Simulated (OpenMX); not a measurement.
# SiC (Moissanite) (P6_3mc) in OpenMX: notebook

The runs below take SiC (Moissanite) through band structure, single point, equation of state, with LDA.

All numbers are computed with OpenMX 3.8.5; they aren't measurements. Logs are shortened: lines on timing, memory, paths and dates and some standing lists are left out, and cuts for length are marked.

## Step 1: Starting point

It takes space group P6_3mc (No. 186, hexagonal). Conventional cell: a = 3.076 Å, b = 3.076 Å, c = 5.048 Å, α = 90.00°, β = 90.00°, γ = 120.00°. Around Si (site symmetry 3m) lie 4 C at 1.87 to 1.94 Å. C (site symmetry 3m) has 4 Si at 1.87 to 1.94 Å as nearest neighbours.

## Step 2: Band structure, LDA

SiC.dat

```
System.CurrrentDirectory             ./
System.Name                          SiC
DATA.PATH                            ./DFT_DATA13
level.of.stdout                      1
level.of.fileout                     1
Species.Number                       2
<Definition.of.Atomic.Species
  Si  Si7.0-s2p2d1           Si_CA13
  C   C6.0-s2p2d1            C_CA13
Definition.of.Atomic.Species>

Atoms.Number                         4
Atoms.SpeciesAndCoordinates.Unit     FRAC
<Atoms.SpeciesAndCoordinates
    1  Si    0.6666666667    0.3333333333    0.5000000000   2.000  2.000
    2  Si    0.3333333333    0.6666666667    0.0000000000   2.000  2.000
    3  C     0.6666666667    0.3333333333    0.8850000000   2.000  2.000
    4  C     0.3333333333    0.6666666667    0.3850000000   2.000  2.000
Atoms.SpeciesAndCoordinates>

Atoms.UnitVectors.Unit               Ang
<Atoms.UnitVectors
     3.0760000000    0.0000000000    0.0000000000
    -1.5380000000    2.6638941420    0.0000000000
     0.0000000000    0.0000000000    5.0480000000
Atoms.UnitVectors>

scf.XcType                           LDA
scf.SpinPolarization                 off
scf.ElectronicTemperature            580.226
scf.energycutoff                     300.0
scf.maxIter                          100
scf.EigenvalueSolver                 band
scf.Kgrid                            11 11 5
scf.Mixing.Type                      rmm-diisk
scf.Init.Mixing.Weight               0.05
scf.Min.Mixing.Weight                0.001
scf.Max.Mixing.Weight                0.3
scf.Mixing.History                   25
scf.Mixing.StartPulay                8
scf.criterion                        1.0e-8
scf.stress.tensor                    on
MD.Type                              nomd
Band.dispersion                      on
Band.Nkpath                          9
<Band.kpath
    9   0.000000  0.000000  0.000000    0.500000  0.000000  0.000000  G M
    5   0.500000  0.000000  0.000000    0.333333  0.333333  0.000000  M K
   10   0.333333  0.333333  0.000000    0.000000  0.000000  0.000000  K G
    4   0.000000  0.000000  0.000000    0.000000  0.000000  0.500000  G A
    9   0.000000  0.000000  0.500000    0.500000  0.000000  0.500000  A L
    5   0.500000  0.000000  0.500000    0.333333  0.333333  0.500000  L H
   10   0.333333  0.333333  0.500000    0.000000  0.000000  0.500000  H A
    4   0.500000  0.000000  0.500000    0.500000  0.000000  0.000000  L M
    4   0.333333  0.333333  0.000000    0.333333  0.333333  0.500000  K H
Band.kpath>
```

Potentials or basis: OpenMX 2013 LDA set, Si7.0-s2p2d1, C6.0-s2p2d1, grid cutoff 300 Ry.

Run with:

```console
openmx SiC.dat -nt 1 > SiC.std
```

SiC.out:

```text
Required cutoff energy (Ryd) for 3D-grids = 300.0000
      Used cutoff energy (Ryd) for 3D-grids = 305.3404, 305.3404, 316.2648
  Num. of grids of a-, b-, and c-axes = 28, 28, 54

  Num.Grid1.    28
  Num.Grid2.    28
  Num.Grid3.    54

  Cell_Volume =    279.138118916303 (Bohr^3)
  GridVol     =      0.006593398500 (Bohr^3)
  Cell vectors (bohr) of the grid cell (gtv)
    gtv_a =  0.207599897888,  0.000000000000,  0.000000000000
    gtv_b = -0.103799948944,  0.179786785391,  0.000000000000
    gtv_c =  0.000000000000,  0.000000000000,  0.176654385006
    |gtv_a| =  0.207599897888
    |gtv_b| =  0.207599897886
    |gtv_c| =  0.176654385006

***********************************************************

***********************************************************
                  SCF history at MD= 1
***********************************************************

   SCF=   1  NormRD=  1.000000000000  Uele= -5.778215821378
   SCF=   2  NormRD=  1.526734025647  Uele= -5.783530078373
   SCF=   3  NormRD=  1.504554436473  Uele= -5.784934034159
   SCF=   4  NormRD=  1.067965375916  Uele= -5.810835269364
   SCF=   5  NormRD=  0.758448989264  Uele= -5.826409017114
   SCF=   6  NormRD=  0.538910241550  Uele= -5.835860344377
   SCF=   7  NormRD=  0.383107715345  Uele= -5.841618693542
   SCF=   8  NormRD=  0.272475877520  Uele= -5.845129508429
   SCF=   9  NormRD=  0.007498358207  Uele= -5.851215986792
   SCF=  10  NormRD=  0.000371205850  Uele= -5.850111274098
   SCF=  11  NormRD=  0.000200711511  Uele= -5.850188809504
   SCF=  12  NormRD=  0.000018753639  Uele= -5.850146439848
   SCF=  13  NormRD=  0.000003484888  Uele= -5.850147014326
   SCF=  14  NormRD=  0.000000623534  Uele= -5.850146814348
   SCF=  15  NormRD=  0.000000203622  Uele= -5.850146794003
   SCF=  16  NormRD=  0.000000045843  Uele= -5.850146788425

***********************************************************
        Total energy (Hartree) at MD = 1
***********************************************************

  Uele.         -5.850146788425

  Ukin.         11.547369623489
  UH0.        -493.505484922237
  UH1.           0.068465575535
  Una.          -9.435181739214
  Unl.           0.134985820116
  Uxc0.         -3.430089445416
  Uxc1.         -3.430089445416
  Ucore.       478.070171359577
  Uhub.          0.000000000000
  Ucs.           0.000000000000
  Uzs.           0.000000000000
  Uzo.           0.000000000000
  Uef.           0.000000000000
  UvdW           0.000000000000
  Utot.        -19.979853173565

  Note:
[... 19 lines left out ...]
  (see also PRB 72, 045121(2005) for the energy contributions)

  Chemical potential (Hartree)      -0.090332031250

***********************************************************
           Eigenvalues (Hartree) of SCF KS-eq.
***********************************************************

   Chemical Potential (Hatree) =  -0.09033203125000
   Number of States            =  16.00000000000005
   Eigenvalues
              Up-spin           Down-spin

   kloop=0
   k1=  -0.45454 k2=  -0.45455 k3=  -0.40000

    1   -0.56679348354378  -0.56679348354378
    2   -0.54718331339050  -0.54718331339050
    3   -0.45476731208908  -0.45476731208908
    4   -0.43471799729179  -0.43471799729179
    5   -0.27835213604177  -0.27835213604177
    6   -0.25150981252119  -0.25150981252119
    7   -0.23663640058907  -0.23663640058907
    8   -0.20571065824230  -0.20571065824230
    9   -0.01712659515215  -0.01712659515215
   10    0.00831079629060   0.00831079629060
   11    0.06872829607812   0.06872829607812
   12    0.08465229012682   0.08465229012682
   13    0.18687070523259   0.18687070523259
   14    0.26175008159235   0.26175008159235
   [... 38 higher levels ...]

   kloop=1
   k1=  -0.45454 k2=  -0.45455 k3=  -0.20000

    1   -0.58272871845838  -0.58272871845838
    2   -0.53738059063402  -0.53738059063402
    3   -0.44597727624331  -0.44597727624331
    4   -0.39980336904643  -0.39980336904643
    5   -0.30901151657464  -0.30901151657464
    6   -0.27972085486818  -0.27972085486818
[... 42 lines left out ...]
   sum over m      0.090851268  0.090851268   0.181702536   0.000000000
   sum over m+mul  0.932910446  0.932910446   1.865820893   0.000000000
  d3z^2-r^2   0    0.068991770  0.068991770   0.137983539   0.000000000
  dx^2-y^2    0    0.061017686  0.061017686   0.122035371   0.000000000
  dxy         0    0.061017547  0.061017547   0.122035095   0.000000000
  dxz         0    0.046365139  0.046365139   0.092730278   0.000000000
  dyz         0    0.046365219  0.046365219   0.092730438   0.000000000
   sum over m      0.283757360  0.283757360   0.567514720   0.000000000
   sum over m+mul  0.283757360  0.283757360   0.567514720   0.000000000

    3    C          Up spin      Down spin     Sum           Diff
            multiple
  s           0    0.648416181  0.648416181   1.296832362   0.000000000
   sum over m      0.648416181  0.648416181   1.296832362   0.000000000
  s           1   -0.007316979 -0.007316979  -0.014633957   0.000000000
   sum over m     -0.007316979 -0.007316979  -0.014633957   0.000000000
   sum over m+mul  0.641099203  0.641099203   1.282198405   0.000000000
  px          0    0.562307117  0.562307117   1.124614235   0.000000000
  py          0    0.562306967  0.562306967   1.124613934   0.000000000
  pz          0    0.572665385  0.572665385   1.145330769   0.000000000
   sum over m      1.697279469  1.697279469   3.394558938   0.000000000
  px          1   -0.007507789 -0.007507789  -0.015015579   0.000000000
  py          1   -0.007507911 -0.007507911  -0.015015823   0.000000000
  pz          1   -0.008414327 -0.008414327  -0.016828654   0.000000000
   sum over m     -0.023430028 -0.023430028  -0.046860055   0.000000000
   sum over m+mul  1.673849441  1.673849441   3.347698882   0.000000000
  d3z^2-r^2   0    0.002856716  0.002856716   0.005713432   0.000000000
  dx^2-y^2    0    0.002470338  0.002470338   0.004940676   0.000000000
  dxy         0    0.002470329  0.002470329   0.004940657   0.000000000
  dxz         0    0.002299647  0.002299647   0.004599294   0.000000000
  dyz         0    0.002299653  0.002299653   0.004599306   0.000000000
   sum over m      0.012396683  0.012396683   0.024793365   0.000000000
   sum over m+mul  0.012396683  0.012396683   0.024793365   0.000000000

    4    C          Up spin      Down spin     Sum           Diff
            multiple
  s           0    0.648416181  0.648416181   1.296832362   0.000000000
   sum over m      0.648416181  0.648416181   1.296832362   0.000000000
  s           1   -0.007316979 -0.007316979  -0.014633957   0.000000000
   sum over m     -0.007316979 -0.007316979  -0.014633957   0.000000000
   sum over m+mul  0.641099203  0.641099203   1.282198405   0.000000000
  px          0    0.562307117  0.562307117   1.124614235   0.000000000
  py          0    0.562306967  0.562306967   1.124613934   0.000000000
  pz          0    0.572665385  0.572665385   1.145330769   0.000000000
   sum over m      1.697279469  1.697279469   3.394558938   0.000000000
  px          1   -0.007507789 -0.007507789  -0.015015579   0.000000000
  py          1   -0.007507911 -0.007507911  -0.015015823   0.000000000
  pz          1   -0.008414327 -0.008414327  -0.016828654   0.000000000
   sum over m     -0.023430028 -0.023430028  -0.046860055   0.000000000
   sum over m+mul  1.673849441  1.673849441   3.347698882   0.000000000
  d3z^2-r^2   0    0.002856716  0.002856716   0.005713432   0.000000000
  dx^2-y^2    0    0.002470338  0.002470338   0.004940676   0.000000000
  dxy         0    0.002470329  0.002470329   0.004940657   0.000000000
  dxz         0    0.002299647  0.002299647   0.004599294   0.000000000
  dyz         0    0.002299653  0.002299653   0.004599306   0.000000000
   sum over m      0.012396683  0.012396683   0.024793365   0.000000000
   sum over m+mul  0.012396683  0.012396683   0.024793365   0.000000000

***********************************************************
       xyz-coordinates (Ang) and forces (Hartree/Bohr)
***********************************************************

<coordinates.forces
  4
    1    Si     1.53800   0.88796   2.52400   0.000000013050  0.000149028595  0.015396247974
    2    Si    -0.00000   1.77593   0.00000  -0.000000013381 -0.000149028288  0.015396247969
    3     C     1.53800   0.88796   4.46748   0.000000009924  0.000139188038 -0.015343997171
    4     C    -0.00000   1.77593   1.94348  -0.000000009594 -0.000139188345 -0.015343997175
coordinates.forces>

***********************************************************
       Fractional coordinates of the final structure
***********************************************************

     1     Si     0.66666666670000   0.33333333330000   0.50000000000000
     2     Si     0.33333333330000   0.66666666670000   0.00000000000000
     3      C     0.66666666670000   0.33333333330000   0.88500000000000
     4      C     0.33333333330000   0.66666666670000   0.38500000000000
```

Run time: 1.7 min. Hardware: 1 thread of Arm Neoverse V2, shared host; peak memory 0.55 GiB.

Results:

| Quantity | Value |
| --- | --- |
| Free energy | -543.6795 eV |
| Pressure | -1.6 GPa |
| Largest force | 0.792 eV/Å |
| Band gap on the k mesh | 2.56 eV, indirect (least direct gap 4.16 eV) |
| Band gap along the path | 2.43 eV, indirect (least direct gap 4.13 eV) |
| Mulliken charges | Si +0.65; C -0.65 e |

Forces on the atoms (eV/Å):
```
Si   0.000  0.008  0.792
Si   0.000 -0.008  0.792
C    0.000  0.007 -0.789
C    0.000 -0.007 -0.789
```

Levels at the corners of the path, in eV from the valence-band top:
| point | band 6 | band 7 | band 8 | band 9 | band 10 | band 11 |
| --- | --- | --- | --- | --- | --- | --- |
| Γ | -0.29 | -0.29 | 0.00 | 4.84 | 6.40 | 6.40 |
| M | -3.60 | -3.33 | -1.51 | 2.62 | 4.18 | 7.25 |
| K | -4.18 | -4.10 | -4.10 | 2.43 | 8.00 | 8.82 |
| Γ | -0.29 | -0.29 | 0.00 | 4.84 | 6.40 | 6.40 |
| A | -0.99 | -0.99 | -0.99 | 5.94 | 5.94 | 7.17 |
| L | -2.73 | -2.37 | -2.37 | 3.18 | 3.18 | 5.19 |
| H | -5.95 | -1.78 | -1.78 | 4.94 | 4.94 | 6.13 |
| A|L | -0.99 | -0.99 | -0.99 | 5.94 | 5.94 | 7.17 |
| M|K | -3.60 | -3.33 | -1.51 | 2.62 | 4.18 | 7.25 |
| H | -5.95 | -1.78 | -1.78 | 4.94 | 4.94 | 6.13 |

Caveat: Mulliken charges move with the basis; the mesh misses the band edges, which the band path finds closer together; the basis of atomic orbitals isn't converged, which shifts pressures, moduli and gaps.

(Continued in part 2 of 2.)
